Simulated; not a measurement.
**KNiF3 (Pm-3m): exact exchange against the cheap answer**

One table from this session's results is given with a row withheld; the runs are named, their logs left out.

The COD entry's cell or inner coordinates are ideal or old and differ from later refinements, so a difference from it is no clean test against experiment.

Program: an electronic-structure code. Level of theory: DFT at several levels, plane waves, PAW. These are calculated values, not measurements.

2 further runs of the same task are left out: 1 that didn't finish, 1 set aside as unsound or not needed. Runs told in other sessions of the task aren't counted.

### Starting point

It takes space group Pm-3m (No. 221, cubic). The conventional cell has a = 4.000 Å, b = 4.000 Å, c = 4.000 Å, α = 90.00°, β = 90.00°, γ = 90.00°. K (site symmetry m-3m) has 12 F at 2.83 Å in its first shell of neighbours. Ni (site symmetry m-3m) has 6 F at 2.00 Å in its first shell of neighbours. F (site symmetry 4/mmm) has 2 Ni at 2.00 Å and 4 K at 2.83 Å in its first shell of neighbours.

As a file:

```cif
data_structure
_symmetry_space_group_name_H-M 'Pm-3m'
_symmetry_Int_Tables_number 221
_cell_length_a 4.0000
_cell_length_b 4.0000
_cell_length_c 4.0000
_cell_angle_alpha 90.000
_cell_angle_beta 90.000
_cell_angle_gamma 90.000
_cell_volume 64.00
loop_
_atom_site_label
_atom_site_type_symbol
_atom_site_symmetry_multiplicity
_atom_site_Wyckoff_symbol
_atom_site_fract_x
_atom_site_fract_y
_atom_site_fract_z
_atom_site_occupancy
K1 K 1 a 0.00000 0.00000 0.00000 1
Ni1 Ni 1 b 0.50000 0.50000 0.50000 1
F1 F 3 c 0.50000 0.50000 0.00000 1
```

At PBE+U (U_eff = 6.2 eV on Ni 3d), an earlier run found 6.33 GPa for this cell of 12.800 Å³/atom (6×6×6 mesh), mesh gap 4.30 eV, spin moments in the atoms' spheres Ni 1.77 μB. The cell is compressed at this level.

The cell stays fixed from here on.

Levels to run, all on a 4×4×4 mesh: PBE with U = 6.2 eV on Ni 3d; PBE; HSE06 form (fraction 0.5); HSE06; r²SCAN0 form (fraction 0.15); CAM-B3LYP. Hardware: 4 threads of Arm Neoverse N1, shared host.

The first run:

Contents of input.yaml:

```yaml
crystal:
  lattice:
    - [4.0, 0.0, 0.0]
    - [0.0, 4.0, 0.0]
    - [0.0, 0.0, 4.0]
  atoms:
    - { symbol: K, position: [0.0, 0.0, 0.0] }
    - { symbol: Ni, position: [0.5, 0.5, 0.5], spin: 1.94 }
    - { symbol: F, position: [0.5, 0.5, 0.0] }
    - { symbol: F, position: [0.0, 0.5, 0.5] }
    - { symbol: F, position: [0.5, 0.0, 0.5] }
basis:
  ecutwfc: 420
  ecutrho_ratio: 4
kpoints:
  mp_grid: { grid: [4, 4, 4] }
hamiltonian:
  xc: pbe
  hubbard: { sites: [{ species: Ni, l: d, u_eff: 6.2 }] }
scf:
  occupations: { method: gaussian, width: 0.05 }
  lower_state_search: "off"
output:
  forces: true
  stress: true
  eigenvalues: true
  populations: true
  hubbard: { sites: [{ species: Ni, l: d }] }
  write_density: true
  write_potential: true
  elf: true
  volumetric_format: npy
magnetization:
  spin_polarized: true
checkpoint:
  read: start.run
  write: ck
  compress: false
  write_wavefunctions: false
  write_every: 100000
```

The run starts from a saved state of the same cell, the folder start.run.

Run with:

```
dft run input.yaml --threads 4 --pin off --max-ram 8192MiB --backend cpu --events-out ev --progress --plain --runs-dir out
```

Among the steps run: PBE with U = 6.2 eV on Ni 3d; PBE; HSE06 form (fraction 0.5); HSE06; r²SCAN0 form (fraction 0.15); CAM-B3LYP.

One table of the session follows, with a row left open; its other results are not shown here.

```
                       level  gap on the mesh (eV)  pressure (GPa)  largest spin moment (μB)
PBE with U = 6.2 eV on Ni 3d                  4.30             6.3                      1.77
                         PBE                  0.69             5.1                      1.68
   HSE06 form (fraction 0.5)                     ?               ?                         ?
                       HSE06                  5.22             2.5                      1.78
r²SCAN0 form (fraction 0.15)                  5.41            -0.1                      1.78
                   CAM-B3LYP                  8.44             1.4                      1.77
```

Estimate the missing values for HSE06 form (fraction 0.5).

As computed: gap on the mesh (eV): 9.15; pressure (GPa): 0.3; largest spin moment (μB): 1.82. In the column «gap on the mesh (eV)» it is the highest.

Caveats from the session: Gaps are over this coarse mesh alone, and total energies of different levels can't be compared. The program warned that the SCF threshold is loose for the stress of this hybrid run. Warnings in the runs' records: stability check not made, stress scf threshold loose, stress exchange threshold loose.

Cost: 7 timed runs behind this (inputs of 5 atoms) needed 2.7 to 49 s of wall time each (median 39 s), on 4 threads of Arm Neoverse N1. Among them: PBE single point, 2.7 s; HSE06 single point, 39 s; CAM-B3LYP single point, 43 s. Each time covers all that its run computed. The machines were shared with other jobs. The program was a development build.
